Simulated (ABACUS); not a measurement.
# MgCo3C (Pm-3m) in ABACUS: reference runs

Reference runs on MgCo3C: the cell as given and a disturbed copy.

All numbers are computed with ABACUS 3.10.1; they aren't measurements. Logs are shortened: lines on timing, memory, paths and dates and some standing lists are left out, and cuts for length are marked.

## (1) The structure

The structure is cubic, space group Pm-3m (No. 221). Conventional cell: a = 3.762 Å, b = 3.762 Å, c = 3.762 Å, α = 90.00°, β = 90.00°, γ = 90.00°. Co (site symmetry 4/mmm) has 2 C at 1.88 Å as nearest neighbours. Mg (site symmetry m-3m) is surrounded by 12 Co at 2.66 Å. Around C (site symmetry m-3m) lie 6 Co at 1.88 Å.

The cell comes from a database or a generator and needn't be the stable form of this composition.

## (2) Single point, PBE, collinear spin, ferromagnetic start

The input, INPUT:

```
INPUT_PARAMETERS
suffix              MgCo3C
calculation         scf
basis_type          pw
pseudo_dir          ./
symmetry            1
dft_functional      pbe
ecutwfc             97
pseudo_rcut         10
nspin               2
nbands              43
ks_solver           dav
smearing_method     fd
smearing_sigma      0.00367493
scf_thr             1e-08
scf_nmax            100
mixing_type         broyden
mixing_beta         0.4
cal_force           1
cal_stress          1
kpar                4
```

The input, STRU:

```
ATOMIC_SPECIES
Co 58.9332 Co.upf
Mg 24.3050 Mg.upf
C 12.0110 C.upf

LATTICE_CONSTANT
1.8897261246

LATTICE_VECTORS
3.7623902900 0.0000000000 0.0000000000
0.0000000000 3.7623902900 0.0000000000
0.0000000000 0.0000000000 3.7623902900

ATOMIC_POSITIONS
Direct

Co
0.0
3
0.5000000000 0.5000000000 0.0000000000 1 1 1 mag 2
0.5000000000 0.0000000000 0.5000000000 1 1 1 mag 2
0.0000000000 0.5000000000 0.5000000000 1 1 1 mag 2

Mg
0.0
1
0.0000000000 0.0000000000 0.0000000000 1 1 1 mag 0

C
0.0
1
0.5000000000 0.5000000000 0.5000000000 1 1 1 mag 0
```

The input, KPT:

```
K_POINTS
0
Gamma
7 7 7 0 0 0
```

Potentials or basis: PseudoDojo NC SR 0.4.1 PBE standard, plane waves.

Launch:

```sh
OMP_NUM_THREADS=1 mpirun -np 4 abacus > log
```

running log:

```text
ABACUS v3.10.1

               Atomic-orbital Based Ab-initio Computation at UStc

 ------------------------------------------------------------------------------------

 READING GENERAL INFORMATION
                           global_out_dir = OUT.MgCo3C/
                           global_in_card = INPUT
                               pseudo_dir = ./
                              orbital_dir =
                                    DSIZE = 4
                                    GSIZE = 1

 READING UNITCELL INFORMATION
                                    ntype = 3
                  lattice constant (Bohr) = 1.88973
              lattice constant (Angstrom) = 1

 READING ATOM TYPE 1
                               atom label = Co
                      L=0, number of zeta = 1
                      L=1, number of zeta = 1
                      L=2, number of zeta = 1
             number of atom for this type = 3
               magnetization of element 1 = 2

 READING ATOM TYPE 2
                               atom label = Mg
                      L=0, number of zeta = 1
                      L=1, number of zeta = 1
                      L=2, number of zeta = 1
             number of atom for this type = 1
               magnetization of element 2 = 0

 READING ATOM TYPE 3
                               atom label = C
                      L=0, number of zeta = 1
                      L=1, number of zeta = 1
                      L=2, number of zeta = 1
             number of atom for this type = 1
               magnetization of element 3 = 0

                        TOTAL ATOM NUMBER = 5
DIRECT COORDINATES
    atom                   x                   y                   z     mag                  vx                  vy                  vz
taud_Co1            0.5000000000        0.5000000000        0.0000000000  2.0000        0.0000000000        0.0000000000        0.0000000000
taud_Co2            0.5000000000        0.0000000000        0.5000000000  2.0000        0.0000000000        0.0000000000        0.0000000000
taud_Co3            0.0000000000        0.5000000000        0.5000000000  2.0000        0.0000000000        0.0000000000        0.0000000000
taud_Mg1            0.0000000000        0.0000000000        0.0000000000  0.0000        0.0000000000        0.0000000000        0.0000000000
taud_C1            0.5000000000        0.5000000000        0.5000000000  0.0000        0.0000000000        0.0000000000        0.0000000000

                          Volume (Bohr^3) = 359.408
                             Volume (A^3) = 53.2588

 Lattice vectors: (Cartesian coordinate: in unit of a_0)
             +3.76239                  +0                  +0
                   +0            +3.76239                  +0
                   +0                  +0            +3.76239
 Reciprocal vectors: (Cartesian coordinate: in unit of 2 pi/a_0)
            +0.265788                  -0                  +0
                   -0           +0.265788                  -0
                   +0                  -0           +0.265788
 The esolver type has been set to : ksdft_pw
[... 233 lines left out ...]
                                 init_chg = atomic

 PW ALGORITHM --------------- ION=   1  ELEC=   1--------------------------------

 Notice: Threshold on eigenvalues was too large.
 hsover_error=0.65 > DRHO=0.503927
 Origin diag ethr = 0.01
 New diag ethr = 0.000775272
          total magnetism (Bohr mag/cell) = 3.79347
       absolute magnetism (Bohr mag/cell) = 4.08671
                        nelec for spin up = 34.3967
                      nelec for spin down = 30.6033

 Density error is 0.506999247
                          Error Threshold = 0.000775272106601
----------------------------------------------------------
     Energy           Rydberg                 eV
----------------------------------------------------------
 E_KohnSham     -1048.9647151871     -14271.8971274922
 E_Harris       -1046.1255987433     -14233.2689665702
 E_Fermi        1.1171174440         15.1991625734
----------------------------------------------------------
[... 167 lines left out ...]
 Density error is 2.12594019907e-09
                          Error Threshold = 4.95098406021e-11
----------------------------------------------------------
     Energy           Rydberg                 eV
----------------------------------------------------------
 E_KohnSham     -1049.0792937798     -14273.4560492207
 E_KS(sigma->0) -1049.0784047994     -14273.4439540227
 E_Harris       -1049.0795058197     -14273.4589341728
 E_band         -81.6053969743       -1110.2983864031
 E_one_elec     -526.2620305989      -7160.1622571960
 E_Hartree      298.1501118143       4056.5403800113
 E_xc           -188.5191407339      -2564.9344960451
 E_Ewald        -632.4464563005      -8604.8754855948
 E_entropy(-TS) -0.0017779607        -0.0241903961
 E_descf        0.0000000000         0.0000000000
 E_exx          0.0000000000         0.0000000000
 E_Fermi        1.1375514492         15.4771814774
----------------------------------------------------------

 charge density convergence is achieved
 final etot is -14273.456049 eV
 EFERMI = 15.477181477 eV

 STATE ENERGY(eV) AND OCCUPATIONS    NSPIN == 2
SPIN UP :
 1/5 kpoint (Cartesian) = 0.0000 0.0000 0.0000 (5743 pws)
       1       -79.5737     0.00291545
       2       -79.5497     0.00291545
       3       -79.5497     0.00291545
       4       -59.1415     0.00291545
       5       -43.2619     0.00291545
       6       -43.2619     0.00291545
[... 215 lines left out ...]
      42        25.1092    7.61056e-86
      43        26.1572        0.00000

SPIN DOWN :
 1/5 kpoint (Cartesian) = 0.0000 0.0000 0.0000 (5743 pws)
       1       -79.1481     0.00291545
       2       -79.1237     0.00291545
       3       -79.1237     0.00291545
       4       -59.1498     0.00291545
       5       -42.8881     0.00291545
       6       -42.8881     0.00291545
[... 35 lines left out ...]
      42        27.9920        0.00000
      43        27.9920        0.00000

[... levels at 4 further k points ...]

------------------------------------------------------------------------------------------
 TOTAL-FORCE (eV/Angstrom)
------------------------------------------------------------------------------------------
                       Co1         0.0000000000         0.0000000000         0.0000000000
                       Co2         0.0000000000         0.0000000000         0.0000000000
                       Co3         0.0000000000         0.0000000000         0.0000000000
                       Mg1         0.0000000000         0.0000000000         0.0000000000
                        C1         0.0000000000         0.0000000000         0.0000000000
------------------------------------------------------------------------------------------

----------------------------------------------------------------
 TOTAL-STRESS (KBAR)
----------------------------------------------------------------
        16.8858055847         0.0000000000         0.0000000000
         0.0000000000        16.8858055847        -0.0000000000
         0.0000000000         0.0000000000        16.8858055847
----------------------------------------------------------------
 TOTAL-PRESSURE: 16.885806 KBAR

 --------------------------------------------
 !FINAL_ETOT_IS -14273.4560492206946947 eV
 --------------------------------------------
```

Wall time 56 s (4 MPI ranks of AMD EPYC 7R13 (Zen 3), shared host); peak memory 0.8 GiB.

What came out:

- Free energy: -14273.4560 eV
- Pressure: 1.7 GPa
- Band gap on the k mesh: none (metal or under the smearing width)
- Net moment: 1.08 μB per cell
- Absolute moment: 1.43 μB per cell

## (3) Single point, PBE, collinear spin, ferromagnetic start (atoms moved at random, drawn with an rms of 0.05 Å)

INPUT is that of step 2.

The input, STRU:

```
ATOMIC_SPECIES
Co 58.9332 Co.upf
Mg 24.3050 Mg.upf
C 12.0110 C.upf

LATTICE_CONSTANT
1.8897261246

LATTICE_VECTORS
3.7623902900 0.0000000000 0.0000000000
0.0000000000 3.7623902900 0.0000000000
0.0000000000 0.0000000000 3.7623902900

ATOMIC_POSITIONS
Direct

Co
0.0
3
0.4847950000 0.5117650000 0.0128250000 1 1 1 mag 2
0.4960920000 -0.0101640000 0.4877920000 1 1 1 mag 2
-0.0014840000 0.4879180000 0.5102760000 1 1 1 mag 2

Mg
0.0
1
-0.0107140000 -0.0133090000 -0.0007420000 1 1 1 mag 0

C
0.0
1
0.5058950000 0.5077740000 0.4980710000 1 1 1 mag 0
```

KPT is that of step 2.

Potentials or basis: PseudoDojo NC SR 0.4.1 PBE standard, plane waves.

Launch:

```sh
OMP_NUM_THREADS=1 mpirun -np 4 abacus > log
```

running log:

```text
ABACUS v3.10.1

               Atomic-orbital Based Ab-initio Computation at UStc

 ------------------------------------------------------------------------------------

 READING GENERAL INFORMATION
                           global_out_dir = OUT.MgCo3C/
                           global_in_card = INPUT
                               pseudo_dir = ./
                              orbital_dir =
                                    DSIZE = 4
                                    GSIZE = 1

 READING UNITCELL INFORMATION
                                    ntype = 3
                  lattice constant (Bohr) = 1.88973
              lattice constant (Angstrom) = 1

 READING ATOM TYPE 1
                               atom label = Co
                      L=0, number of zeta = 1
                      L=1, number of zeta = 1
                      L=2, number of zeta = 1
             number of atom for this type = 3
               magnetization of element 1 = 2

 READING ATOM TYPE 2
                               atom label = Mg
                      L=0, number of zeta = 1
                      L=1, number of zeta = 1
                      L=2, number of zeta = 1
             number of atom for this type = 1
               magnetization of element 2 = 0

 READING ATOM TYPE 3
                               atom label = C
                      L=0, number of zeta = 1
                      L=1, number of zeta = 1
                      L=2, number of zeta = 1
             number of atom for this type = 1
               magnetization of element 3 = 0

                        TOTAL ATOM NUMBER = 5
DIRECT COORDINATES
    atom                   x                   y                   z     mag                  vx                  vy                  vz
taud_Co1            0.4847950000        0.5117650000        0.0128250000  2.0000        0.0000000000        0.0000000000        0.0000000000
taud_Co2            0.4960920000        0.9898360000        0.4877920000  2.0000        0.0000000000        0.0000000000        0.0000000000
taud_Co3            0.9985160000        0.4879180000        0.5102760000  2.0000        0.0000000000        0.0000000000        0.0000000000
taud_Mg1            0.9892860000        0.9866910000        0.9992580000  0.0000        0.0000000000        0.0000000000        0.0000000000
taud_C1            0.5058950000        0.5077740000        0.4980710000  0.0000        0.0000000000        0.0000000000        0.0000000000

                          Volume (Bohr^3) = 359.408
                             Volume (A^3) = 53.2588

 Lattice vectors: (Cartesian coordinate: in unit of a_0)
             +3.76239                  +0                  +0
                   +0            +3.76239                  +0
                   +0                  +0            +3.76239
 Reciprocal vectors: (Cartesian coordinate: in unit of 2 pi/a_0)
            +0.265788                  -0                  +0
                   -0           +0.265788                  -0
                   +0                  -0           +0.265788
 The esolver type has been set to : ksdft_pw

                PAO radial cut off (Bohr) = 10

 Read in pseudopotential file is Co.upf
                     pseudopotential type = NC
          exchange-correlation functional = PBE
                 nonlocal core correction = 1
                        valence electrons = 17
                                     lmax = 2
                           number of zeta = 4
                     number of projectors = 6
                           L of projector = 0
                           L of projector = 0
                           L of projector = 1
                           L of projector = 1
                           L of projector = 2
                           L of projector = 2
                PAO radial cut off (Bohr) = 10

 Read in pseudopotential file is Mg.upf
                     pseudopotential type = NC
          exchange-correlation functional = PBE
                 nonlocal core correction = 0
                        valence electrons = 10
[... 168 lines left out ...]
              fft grid for wave functions = [ 45, 45, 45 ]
                    number of plane waves = 6859
                         number of sticks = 437

 PARALLEL PW FOR WAVE FUNCTIONS
     PROC   COLUMNS(POT)             PW
        1            437           6859
 --------------- sum -------------------
        1            437           6859

 SETUP NONLOCAL PSEUDOPOTENTIALS IN PLANE WAVE BASIS
 Co non-local projectors:
 projector 1 L=0
 projector 2 L=0
 projector 3 L=1
 projector 4 L=1
 projector 5 L=2
 projector 6 L=2
 Mg non-local projectors:
 projector 1 L=0
 projector 2 L=0
 projector 3 L=1
 projector 4 L=1
 C non-local projectors:
 projector 1 L=0
 projector 2 L=0
 projector 3 L=1
 projector 4 L=1
      TOTAL NUMBER OF NONLOCAL PROJECTORS = 70

 Init Non-Local PseudoPotential table :
 Init Non-Local-Pseudopotential done.

                                     npwx = 5806

 Make real space PAO into reciprocal space.
       max mesh points in Pseudopotential = 1001
     dq(describe PAO in reciprocal space) = 0.01
                                    max q = 1186

 number of pseudo atomic orbitals for Co is 4
WARNING: norm of atomic wavefunction # 4 of atomic type Co is 0.999928, renormalized

 number of pseudo atomic orbitals for Mg is 3
WARNING: norm of atomic wavefunction # 3 of atomic type Mg is 0.9998, renormalized

 number of pseudo atomic orbitals for C is 2
WARNING: norm of atomic wavefunction # 2 of atomic type C is 0.999989, renormalized

 -------------------------------------------
 SELF-CONSISTENT
 -------------------------------------------
                                 init_chg = atomic

 PW ALGORITHM --------------- ION=   1  ELEC=   1--------------------------------

 Notice: Threshold on eigenvalues was too large.
 hsover_error=0.65 > DRHO=0.513489
 Origin diag ethr = 0.01
 New diag ethr = 0.000789983
          total magnetism (Bohr mag/cell) = 3.77249
       absolute magnetism (Bohr mag/cell) = 4.06694
                        nelec for spin up = 34.3862
                      nelec for spin down = 30.6138

 Density error is 0.516593985234
                          Error Threshold = 0.000789983454526
----------------------------------------------------------
     Energy           Rydberg                 eV
----------------------------------------------------------
 E_KohnSham     -1048.9552696393     -14271.7686142215
 E_Harris       -1045.9422962878     -14230.7750087178
 E_Fermi        1.1162337554         15.1871393730
----------------------------------------------------------
[... 231 lines left out ...]
 Density error is 6.80607724239e-10
                          Error Threshold = 1.57057849169e-11
----------------------------------------------------------
     Energy           Rydberg                 eV
----------------------------------------------------------
 E_KohnSham     -1049.0706673082     -14273.3386800534
 E_KS(sigma->0) -1049.0697515140     -14273.3262200340
 E_Harris       -1049.0709124971     -14273.3420160206
 E_band         -81.6108631313       -1110.3727572834
 E_one_elec     -527.2046831467      -7172.9877030802
 E_Hartree      298.6263513835       4063.0199517653
 E_xc           -188.5306387367      -2565.0909343982
 E_Ewald        -631.9598652198      -8598.2550743016
 E_entropy(-TS) -0.0018315884        -0.0249200387
 E_descf        0.0000000000         0.0000000000
 E_exx          0.0000000000         0.0000000000
 E_Fermi        1.1381422512         15.4852197509
----------------------------------------------------------

 charge density convergence is achieved
 final etot is -14273.33868 eV
 EFERMI = 15.485219751 eV

 STATE ENERGY(eV) AND OCCUPATIONS    NSPIN == 2
SPIN UP :
 1/43 kpoint (Cartesian) = 0.0000 0.0000 0.0000 (5743 pws)
       1       -79.5712     0.00291545
       2       -79.5480     0.00291545
       3       -79.5443     0.00291545
       4       -59.1433     0.00291545
       5       -43.2667     0.00291545
       6       -43.2561     0.00291545
[... 260 lines left out ...]
      42        25.1226    1.13925e-86
      43        26.1726        0.00000

[... levels at 80 further k points ...]

------------------------------------------------------------------------------------------
 TOTAL-FORCE (eV/Angstrom)
------------------------------------------------------------------------------------------
                       Co1         0.2291589336        -0.7130543629        -1.0654603289
                       Co2        -0.1518633078         1.1561782928         0.5484536185
                       Co3         0.1850046188         0.1062249045        -0.2246961559
                       Mg1         0.0490166635         0.3607710029        -0.0064544576
                        C1        -0.3113169082        -0.9101198374         0.7481573239
------------------------------------------------------------------------------------------

----------------------------------------------------------------
 TOTAL-STRESS (KBAR)
----------------------------------------------------------------
        21.9350277346        -2.5200311222         0.8784313383
        -2.5200311222        32.5851653345         3.8992171074
         0.8784313383         3.8992171074        27.9633060733
----------------------------------------------------------------
 TOTAL-PRESSURE: 27.494500 KBAR

 --------------------------------------------
 !FINAL_ETOT_IS -14273.3386800533589849 eV
 --------------------------------------------
```

Wall time 9.7 min (4 MPI ranks of AMD EPYC 7R13 (Zen 3), shared host); peak memory 2 GiB.

Results:

```yaml
Free_energy: -14273.3387 eV
Pressure: 2.7 GPa
Largest_force: 1.302 eV/Å
Band_gap_on_the_k_mesh: none (metal or under the smearing width)
Net_moment: 1.08 μB per cell
Absolute_moment: 1.42 μB per cell
```

Forces in eV/Å, atoms in the order of the input:
```
Co   0.229 -0.713 -1.065
Co  -0.152  1.156  0.548
Co   0.185  0.106 -0.225
Mg   0.049  0.361 -0.006
C   -0.311 -0.910  0.748
```
